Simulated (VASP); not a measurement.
# HfB (Fm-3m) in VASP: a series of runs

The runs below take HfB through single point, with PBE.

Program: VASP 6.6.1. These are calculated values, not measurements. Logs are shortened: lines on timing, memory, paths and dates and some standing lists are left out, and cuts for length are marked.

### Step 1. The structure

The structure is cubic, space group Fm-3m (No. 225). The conventional cell has a = 4.620 Å, b = 4.620 Å, c = 4.620 Å, α = 90.00°, β = 90.00°, γ = 90.00°. Around Hf (site symmetry m-3m) lie 6 B at 2.31 Å. B (site symmetry m-3m) has 6 Hf at 2.31 Å as nearest neighbours.

### Step 2. Single point, PBE

Contents of INCAR:

```
SYSTEM = HfB
  PREC = Accurate
  ENCUT = 650
  EDIFF = 1E-7
  ISMEAR = 0
  SIGMA = 0.2
  LREAL = .FALSE.
  LASPH = .TRUE.
  NELM = 100
  ALGO = Normal
  ISIF = 2
  LWAVE = .FALSE.
  LCHARG = .FALSE.
  GGA = PE
  ADDGRID = .FALSE.
```

Contents of KPOINTS:

```
Automatic mesh
0
G
  15 15 15
  0 0 0
```

Contents of POSCAR:

```
HfB
1.0
    0.0000000000      2.3100000000      2.3100000000
    2.3100000000      0.0000000000      2.3100000000
    2.3100000000      2.3100000000      0.0000000000
Hf B
1 1
Direct
    0.5151560000      0.4972490000      0.5170180000
   -0.0078840000     -0.0130770000      0.0248910000
```

Potentials or basis: VASP PAW PBE potentials, release 64 (Hf_pv, B_s).

Run with:

```sh
cat potpaw_PBE.64/Hf_pv/POTCAR potpaw_PBE.64/B_s/POTCAR > POTCAR
mpirun -np 1 vasp_std > vasp.out
```

OUTCAR:

```text
SYSTEM = HfB
   PREC = Accurate
   ENCUT = 650
   EDIFF = 1E-7
   ISMEAR = 0
   LREAL = .FALSE.
   LASPH = .TRUE.
   NELM = 100
   ISIF = 2
   GGA = PE

 Found   1688 irreducible k-points:

 Following reciprocal coordinates:
            Coordinates               Weight
  0.000000  0.000000  0.000000      1.000000
  0.066667  0.000000  0.000000      2.000000
  0.000000  0.066667  0.000000      2.000000
  0.000000  0.000000  0.066667      2.000000
  0.066667  0.066667  0.066667      2.000000
  0.133333  0.000000  0.000000      2.000000
   k-points           NKPTS =   1688   k-points in BZ     NKDIM =   1688   number of bands    NBANDS=     10
   number of dos      NEDOS =    301   number of ions     NIONS =      2
   total plane-waves  NPLWV =  21952
   dimension x,y,z NGX =    28 NGY =   28 NGZ =   28
   dimension x,y,z NGXF=    56 NGYF=   56 NGZF=   56
   ions per type =               1   1
   NGX,Y,Z   is equivalent  to a cutoff of  14.25, 14.25, 14.25 a.u.
   NGXF,Y,Z  is equivalent  to a cutoff of  28.50, 28.50, 28.50 a.u.
 SYSTEM =  HfB
   PREC   = accura    normal or accurate (medium, high low for compatibility)
   ISTART =      0    job   : 0-new  1-cont  2-samecut
   ICHARG =      2    charge: 1-file 2-atom 10-const
   ISPIN  =      1    spin polarized calculation?
   LNONCOLLINEAR =      F non collinear calculations
   LSORBIT =      F    spin-orbit coupling
   LASPH  =      T    aspherical Exc in radial PAW
   ENCUT  =  650.0 eV  47.77 Ry    6.91 a.u.   6.79  6.79  6.79*2*pi/ulx,y,z
   NELM   =    100;   NELMIN=  2; NELMDL= -5     # of ELM steps
   EDIFF  = 0.1E-06   stopping-criterion for ELM
   LREAL  =      F    real-space projection
   EDIFFG = 0.1E-05   stopping-criterion for IOM
   NSW    =      0    number of steps for IOM
   IBRION =     -1    ionic relax: 0-MD 1-quasi-New 2-CG
   NFREE  =      0    steps in history (QN), initial steepest desc. (CG)
   ISIF   =      2    stress and relaxation
   ISYM   =      2    0-nonsym 1-usesym 2-fastsym
   POTIM  = 0.5000    time-step for ionic-motion
   TEBEG  =    0.0;   TEEND  =   0.0 temperature during run
   PSTRESS=    0.0 pullay stress
   NELECT =      13.0000    total number of electrons
   NUPDOWN=      -1.0000    fix difference up-down
   EMIN   =  10.00;   EMAX   =-10.00  energy-range for DOS
   EFERMI =   0.00;   METHOD = LEGACY
   ISMEAR =     0;   SIGMA  =   0.20  broadening in eV -4-tet -1-fermi 0-gaus
   EFERMI_NEDOS =   21; number of points for ismear=-14 and -15
   IALGO  =     38    algorithm
   IMIX   =      4    mixing-type and parameters
     AMIX     =   0.40;   BMIX     =  1.00
     AMIX_MAG =   1.60;   BMIX_MAG =  1.00
  volume/ion in A,a.u.               =      12.33        83.18
  Fermi-wavevector in a.u.,A,eV,Ry     =   1.322617  2.499383 23.800871  1.749315
  Thomas-Fermi vector in A             =   2.452285
   LORBIT       =      0    0 simple, 1 ext, 2 COOP (PROOUT), +10 PAW based schemes
   GGA     = PE    functional components
   LHFCALC =     F    Hartree Fock is set to
   AEXX    =    0.0000 exact exchange contribution
   IVDW    =     0    specifies the selected vdW correction
   LEPSILON=     F    determine dielectric tensor
   LRPA    =     F    only Hartree local field effects (RPA)
 non-spin polarized calculation
 Gauss-broadening in eV      SIGMA  =   0.20
  energy-cutoff  :      650.00
  volume of cell :       24.65
 maximum number of plane-waves:       944
   NGX = 13   NGY = 13   NGZ = 13

 number of electron      13.0000000 magnetization

 Free energy of the ion-electron system (eV)
  ---------------------------------------------------
  ext. energy  EPLUGINS =         0.00000000
  ---------------------------------------------------
  free energy    TOTEN  =       -17.12087901 eV

  energy without entropy =      -17.10130181  energy(sigma->0) =      -17.11109041

 E-fermi :   5.7544     XC(G=0): -12.2652

 val. band max:        5.7536985059   @ k =  -0.0667   0.1333   0.3333
 cond. band min:       5.7555343310   @ k =   0.2667  -0.0667   0.0667
 fundamental gap:      0.0018358251
 Fermi energy:         5.7543617994

 k-point     1 :       0.0000    0.0000    0.0000
  band No.  band energies     occupation
      1     -22.5786      2.00000
      2     -22.5720      2.00000
      3     -22.5704      2.00000
      4      -3.8397      2.00000
      5       7.7800      0.00000
      6       7.7931      0.00000
      7       7.9312      0.00000
      8       9.1562      0.00000
      9       9.6591      0.00000
     10       9.8561      0.00000

 k-point     2 :       0.0667    0.0000    0.0000
  band No.  band energies     occupation
      1     -22.6077      2.00000
      2     -22.5795      2.00000
      3     -22.5744      2.00000
      4      -3.7103      2.00000
      5       7.3273      0.00000
      6       7.7048      0.00000
      7       7.8407      0.00000
      8       8.6894      0.00000
      9       8.9257      0.00000
     10       9.9887      0.00000

 k-point     3 :       0.0000    0.0667    0.0000
  band No.  band energies     occupation
      1     -22.6084      2.00000
      2     -22.5788      2.00000
      3     -22.5745      2.00000
      4      -3.7101      2.00000
      5       7.3161      0.00000
      6       7.7119      0.00000
      7       7.8476      0.00000
      8       8.7568      0.00000
      9       8.9052      0.00000
     10       9.8939      0.00000

 k-point     4 :       0.0000    0.0000    0.0667
  band No.  band energies     occupation
      1     -22.6085      2.00000
      2     -22.5786      2.00000
      3     -22.5746      2.00000
      4      -3.7101      2.00000
      5       7.3153      0.00000
      6       7.7118      0.00000
      7       7.8484      0.00000
      8       8.7761      0.00000
      9       8.8903      0.00000
     10       9.8857      0.00000

 k-point     5 :       0.0667    0.0667    0.0667
  band No.  band energies     occupation
      1     -22.6075      2.00000
      2     -22.5796      2.00000
      3     -22.5745      2.00000
      4      -3.7103      2.00000
      5       7.3315      0.00000
      6       7.7011      0.00000
      7       7.8378      0.00000
      8       8.6887      0.00000
      9       8.9126      0.00000
     10      10.0202      0.00000

 k-point     6 :       0.1333    0.0000    0.0000
  band No.  band energies     occupation
      1     -22.7020      2.00000
      2     -22.5894      2.00000
      3     -22.5841      2.00000
      4      -3.3341      2.00000
      5       6.4292      0.00000
      6       7.0820      0.00000
      7       7.1513      0.00000
      8       8.7166      0.00000
      9       8.7995      0.00000
     10      10.3439      0.00000

 [... further k-points ...]

------------------------ aborting loop because EDIFF is reached ----------------------------------------

  FORCE on cell =-STRESS in cart. coord.  units (eV):
  Direction    XX          YY          ZZ          XY          YZ          ZX
  --------------------------------------------------------------------------------------
  -------------------------------------------------------------------------------------
  Total        4.6986138      4.7614880      5.0085800     -0.0043258     -0.0588206     -0.0095146
  in kB      305.3615844    309.4477612    325.5061992     -0.2811342     -3.8227359     -0.6183515
  external PRESSURE =     313.4385149 kB  Pullay stress =       0.0000000 kB

 VOLUME and BASIS-vectors are now :
 -----------------------------------------------------------------------------
  energy-cutoff  :      650.00
  volume of cell :       24.65
      direct lattice vectors                 reciprocal lattice vectors
     0.000000000  2.310000000  2.310000000    -0.216450216  0.216450216  0.216450216
     2.310000000  0.000000000  2.310000000     0.216450216 -0.216450216  0.216450216
     2.310000000  2.310000000  0.000000000     0.216450216  0.216450216 -0.216450216

 POSITION                                       TOTAL-FORCE (eV/Angst)
 -----------------------------------------------------------------------------------
      2.34296      2.38432      2.33866        -0.064295     -0.400102     -0.902544
      2.33729      2.34929      4.57158         0.064295      0.400102      0.902544
 -----------------------------------------------------------------------------------
    total drift:                                0.000010     -0.000001     -0.000012

  FREE ENERGIE OF THE ION-ELECTRON SYSTEM (eV)
  ---------------------------------------------------
  free  energy   TOTEN  =       -17.1208790093 eV

  energy  without entropy=      -17.1013018145  energy(sigma->0) =      -17.11109041
```

It took 3.8 min on 1 thread of Intel Xeon 6975P-C (Granite Rapids), shared host; peak memory 0.77 GiB.

The run converged, but some of its settings lie outside the range that counts as converged, so its numbers aren't taken as properties of the crystal.

What came out:

```yaml
Free_energy: -17.1209 eV
Pressure: 31.3 GPa
Largest_force: 0.989 eV/Å
Band_gap_on_the_k_mesh: none (metal or under the smearing width)
```

### Step 3. Single point, PBE

INCAR: that of step 2 with these lines changed.

```diff
@@ -2,3 +2,3 @@
   PREC = Accurate
-  ENCUT = 650
+  ENCUT = 460
   EDIFF = 1E-7
```

Contents of KPOINTS:

```
Automatic mesh
0
G
  18 18 18
  0 0 0
```

Contents of POSCAR:

```
HfB
1.0
    0.0000000000      2.3100000000      2.3100000000
    2.3100000000      0.0000000000      2.3100000000
    2.3100000000      2.3100000000      0.0000000000
Hf B
1 1
Direct
    0.5000000000      0.5000000000      0.5000000000
    0.0000000000      0.0000000000      0.0000000000
```

Potentials or basis: VASP PAW PBE potentials, release 64 (Hf_pv, B_s).

Run with:

```sh
cat potpaw_PBE.64/Hf_pv/POTCAR potpaw_PBE.64/B_s/POTCAR > POTCAR
mpirun -np 1 vasp_std > vasp.out
```

It took 13 s on 1 thread of Intel Xeon 6975P-C (Granite Rapids), shared host; peak memory 0.17 GiB.

These settings aren't checked as converged: the numbers below hold their error.

Results:

```
Free energy            : -17.1600 eV
Pressure               : 30.7 GPa
Band gap on the k mesh : none (metal or under the smearing width)
```

Caveat: the pressure on the cell as given is tens of GPa.

### Step 4. Single point, PBE

INCAR is that of step 3.

KPOINTS is that of step 3.

Contents of POSCAR:

```
HfB
1.0
    0.0000000000      2.3100000000      2.3100000000
    2.3100000000      0.0000000000      2.3100000000
    2.3100000000      2.3100000000      0.0000000000
Hf B
1 1
Direct
    0.5151560000      0.4972490000      0.5170180000
   -0.0078840000     -0.0130770000      0.0248910000
```

Potentials or basis: VASP PAW PBE potentials, release 64 (Hf_pv, B_s).

Run with:

```sh
cat potpaw_PBE.64/Hf_pv/POTCAR potpaw_PBE.64/B_s/POTCAR > POTCAR
mpirun -np 1 vasp_std > vasp.out
```

OUTCAR:

```text
SYSTEM = HfB
   PREC = Accurate
   ENCUT = 460
   EDIFF = 1E-7
   ISMEAR = 0
   LREAL = .FALSE.
   LASPH = .TRUE.
   NELM = 100
   ISIF = 2
   GGA = PE

 Found   2920 irreducible k-points:

 Following reciprocal coordinates:
            Coordinates               Weight
  0.000000  0.000000  0.000000      1.000000
  0.055556  0.000000  0.000000      2.000000
  0.000000  0.055556  0.000000      2.000000
  0.000000  0.000000  0.055556      2.000000
  0.055556  0.055556  0.055556      2.000000
  0.111111  0.000000  0.000000      2.000000
   k-points           NKPTS =   2920   k-points in BZ     NKDIM =   2920   number of bands    NBANDS=     10
   number of dos      NEDOS =    301   number of ions     NIONS =      2
   total plane-waves  NPLWV =  13824
   dimension x,y,z NGX =    24 NGY =   24 NGZ =   24
   dimension x,y,z NGXF=    48 NGYF=   48 NGZF=   48
   ions per type =               1   1
   NGX,Y,Z   is equivalent  to a cutoff of  12.21, 12.21, 12.21 a.u.
   NGXF,Y,Z  is equivalent  to a cutoff of  24.43, 24.43, 24.43 a.u.
 SYSTEM =  HfB
   PREC   = accura    normal or accurate (medium, high low for compatibility)
   ISTART =      0    job   : 0-new  1-cont  2-samecut
   ICHARG =      2    charge: 1-file 2-atom 10-const
   ISPIN  =      1    spin polarized calculation?
   LNONCOLLINEAR =      F non collinear calculations
   LSORBIT =      F    spin-orbit coupling
   LASPH  =      T    aspherical Exc in radial PAW
[... 68 lines left out ...]
      9       9.6590      0.00000
     10       9.8555      0.00000
[... 53 lines left out ...]
 k-point     6 :       0.1111    0.0000    0.0000
  band No.  band energies     occupation
      1     -22.6641      2.00000
      2     -22.5849      2.00000
      3     -22.5795      2.00000
      4      -3.4854      2.00000
      5       6.7492      0.00000
      6       7.3478      0.00000
      7       7.4340      0.00000
      8       8.6258      0.00000
      9       8.7463      0.00000
     10      10.2290      0.00000

 [... further k-points ...]

------------------------ aborting loop because EDIFF is reached ----------------------------------------

  FORCE on cell =-STRESS in cart. coord.  units (eV):
  Direction    XX          YY          ZZ          XY          YZ          ZX
  --------------------------------------------------------------------------------------
  -------------------------------------------------------------------------------------
  Total        4.6788198      4.7412962      4.9888348     -0.0043060     -0.0595659     -0.0096248
  in kB      304.0751765    308.1354993    324.2229640     -0.2798485     -3.8711702     -0.6255109
  external PRESSURE =     312.1445466 kB  Pullay stress =       0.0000000 kB

 VOLUME and BASIS-vectors are now :
 -----------------------------------------------------------------------------
  energy-cutoff  :      460.00
  volume of cell :       24.65
      direct lattice vectors                 reciprocal lattice vectors
     0.000000000  2.310000000  2.310000000    -0.216450216  0.216450216  0.216450216
     2.310000000  0.000000000  2.310000000     0.216450216 -0.216450216  0.216450216
     2.310000000  2.310000000  0.000000000     0.216450216  0.216450216 -0.216450216

 POSITION                                       TOTAL-FORCE (eV/Angst)
 -----------------------------------------------------------------------------------
      2.34296      2.38432      2.33866        -0.063937     -0.397849     -0.897306
      2.33729      2.34929      4.57158         0.063937      0.397849      0.897306
 -----------------------------------------------------------------------------------
    total drift:                                0.000031      0.000004      0.000007

  FREE ENERGIE OF THE ION-ELECTRON SYSTEM (eV)
  ---------------------------------------------------
  free  energy   TOTEN  =       -17.1186746426 eV

  energy  without entropy=      -17.0985339107  energy(sigma->0) =      -17.10860428
```

stdout:

```text
POSCAR found type information on POSCAR HfB
 POSCAR found :  2 types and       2 ions
 scaLAPACK will be used
 LDA part: xc-table for (Slater+PW92), standard interpolation
 POSCAR, INCAR and KPOINTS ok, starting setup
 FFT: planning ... GRIDC
 FFT: planning ... GRID_SOFT
 FFT: planning ... GRID
 WAVECAR not read
 entering main loop
```

It took 2.8 min on 1 thread of Intel Xeon 6975P-C (Granite Rapids), shared host; peak memory 0.8 GiB.

The run converged, but some of its settings lie outside the range that counts as converged, so its numbers aren't taken as properties of the crystal.

Results:

```yaml
Free_energy: -17.1187 eV
Pressure: 31.2 GPa
Largest_force: 0.984 eV/Å
Band_gap_on_the_k_mesh: none (metal or under the smearing width)
```

### Step 5. Single point, PBE

INCAR: that of step 4 with these lines changed.

```diff
@@ -2,3 +2,3 @@
   PREC = Accurate
-  ENCUT = 460
+  ENCUT = 520
   EDIFF = 1E-7
```

KPOINTS is that of step 4.

Contents of POSCAR:

```
HfB
1.0
    0.0000000000      2.3100000000      2.3100000000
    2.3100000000      0.0000000000      2.3100000000
    2.3100000000      2.3100000000      0.0000000000
Hf B
1 1
Direct
    0.5000000000      0.5000000000      0.5000000000
    0.0000000000      0.0000000000      0.0000000000
```

Potentials or basis: VASP PAW PBE potentials, release 64 (Hf_pv, B_s).

Run with:

```sh
cat potpaw_PBE.64/Hf_pv/POTCAR potpaw_PBE.64/B_s/POTCAR > POTCAR
mpirun -np 1 vasp_std > vasp.out
```

OUTCAR:

```text
SYSTEM = HfB
   PREC = Accurate
   ENCUT = 520
   EDIFF = 1E-7
   ISMEAR = 0
   LREAL = .FALSE.
   LASPH = .TRUE.
   NELM = 100
   ISIF = 2
   GGA = PE

 Found    195 irreducible k-points:

 Following reciprocal coordinates:
            Coordinates               Weight
  0.000000  0.000000  0.000000      1.000000
  0.055556  0.000000  0.000000      8.000000
  0.111111  0.000000  0.000000      8.000000
  0.166667  0.000000  0.000000      8.000000
  0.222222  0.000000  0.000000      8.000000
  0.277778  0.000000  0.000000      8.000000
   k-points           NKPTS =    195   k-points in BZ     NKDIM =    195   number of bands    NBANDS=     10
[... 157 lines left out ...]
  --------------------------------------------------------------------------------------
  -------------------------------------------------------------------------------------
  Total        4.7342527      4.7342527      4.7342527      0.0000000      0.0000000     -0.0000000
  in kB      307.6777411    307.6777411    307.6777411      0.0000000      0.0000000     -0.0000000
  external PRESSURE =     307.6777411 kB  Pullay stress =       0.0000000 kB

 VOLUME and BASIS-vectors are now :
 -----------------------------------------------------------------------------
  energy-cutoff  :      520.00
  volume of cell :       24.65
      direct lattice vectors                 reciprocal lattice vectors
     0.000000000  2.310000000  2.310000000    -0.216450216  0.216450216  0.216450216
     2.310000000  0.000000000  2.310000000     0.216450216 -0.216450216  0.216450216
     2.310000000  2.310000000  0.000000000     0.216450216  0.216450216 -0.216450216

 POSITION                                       TOTAL-FORCE (eV/Angst)
 -----------------------------------------------------------------------------------
      2.31000      2.31000      2.31000        -0.000000     -0.000000      0.000000
      0.00000      0.00000      0.00000         0.000000      0.000000     -0.000000
 -----------------------------------------------------------------------------------
    total drift:                                0.000000     -0.000000      0.000000

  FREE ENERGIE OF THE ION-ELECTRON SYSTEM (eV)
  ---------------------------------------------------
  free  energy   TOTEN  =       -17.1611208488 eV

  energy  without entropy=      -17.1410289279  energy(sigma->0) =      -17.15107489
```

Run time: 14 s. Hardware: 1 thread of Intel Xeon 6975P-C (Granite Rapids), shared host; peak memory 0.18 GiB.

These settings aren't checked as converged: the numbers below hold their error.

Results:

- Free energy: -17.1611 eV
- Pressure: 30.8 GPa
- Band gap on the k mesh: none (metal or under the smearing width)

Caveat: the pressure on the cell as given is tens of GPa.

### Step 6. The reference run

An earlier run on the cell as given: functional PBE; potentials or basis VASP PAW PBE potentials, release 64 (Hf_pv, B); cutoff 520 eV; k mesh 10 × 10 × 10; occupations fermi-dirac, width 0.05 eV; no spin polarisation.

* Pressure: 30.5 GPa
* Band gap on the k mesh: none (metal or under the smearing width)
